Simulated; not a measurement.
Simulated. Plane-wave DFT: natural occupations of the f shells on orthogonalised atomic orbitals at the end of the run, rising, by spin; atoms or cell relaxed as the task says.

```
cell
1.0
    -4.2958    4.2958    0.0000
     4.2958    4.2958    0.0000
     0.0000    0.0000   -8.2233
B Eu Pd
2 4 12
Direct
  0.0000 0.5000 0.0000
  0.5000 0.0000 0.0000
  0.5000 0.5000 0.2600
  0.0000 0.0000 0.2600
  0.0000 0.0000 0.7400
  0.5000 0.5000 0.7400
  0.7500 0.7500 0.0000
  0.2500 0.2500 0.0000
  0.2500 0.2500 0.5000
  0.7500 0.7500 0.5000
  0.0000 0.5000 0.2580
  0.5000 0.0000 0.2580
  0.0000 0.5000 0.7420
  0.5000 0.0000 0.7420
  0.7500 0.2500 0.0000
  0.2500 0.7500 0.0000
  0.7500 0.2500 0.5000
  0.2500 0.7500 0.5000
```

Starting moments (μB): Eu number 1 7.28, Eu number 2 7.28, Eu number 3 7.28, Eu number 4 7.28; others 0.

cell charge: 0 e
spin: collinear
scf start: atoms
lower state search: off
functional: r2SCAN
wave cutoff: 500 eV
k mesh: 4, 4, 4
k shift: 0, 0, 0 mesh steps
gaussian smearing: 0.05 eV
task: single point

Results:

```
shell atom  shell element  shell spin  shell occupation 1 (e)  shell occupation 2 (e)  shell occupation 3 (e)  shell occupation 4 (e)  shell occupation 5 (e)  shell occupation 6 (e)  shell occupation 7 (e)
         3             Eu          up                    0.74                    0.98                    0.98                    0.99                    0.99                    0.99                       1
         3             Eu        down                    0.01                    0.01                    0.01                    0.01                    0.01                    0.01                    0.01
         4             Eu          up                    0.74                    0.98                    0.98                    0.99                    0.99                    0.99                       1
         4             Eu        down                    0.01                    0.01                    0.01                    0.01                    0.01                    0.01                    0.01
         5             Eu          up                    0.74                    0.98                    0.98                    0.99                    0.99                    0.99                       1
         5             Eu        down                    0.01                    0.01                    0.01                    0.01                    0.01                    0.01                    0.01
         6             Eu          up                    0.74                    0.98                    0.98                    0.99                    0.99                    0.99                       1
         6             Eu        down                    0.01                    0.01                    0.01                    0.01                    0.01                    0.01                    0.01
```

Caveats: 4f shell without a U, which puts 4f levels too near the Fermi level; occupations loosely converged; open f or d shells may hold a state above the lowest.

Time and hardware: the r2SCAN single point behind this (18 atoms in its input) took 1.8 min on 8 threads of Arm Neoverse V1, with a peak memory of 4.2 GiB. The command was `dft run input.yaml --threads 8 --pin off --max-ram 14336MiB --backend cpu --events-out ev --progress --plain --runs-dir out`. The host was shared with other jobs. The program was a development build.
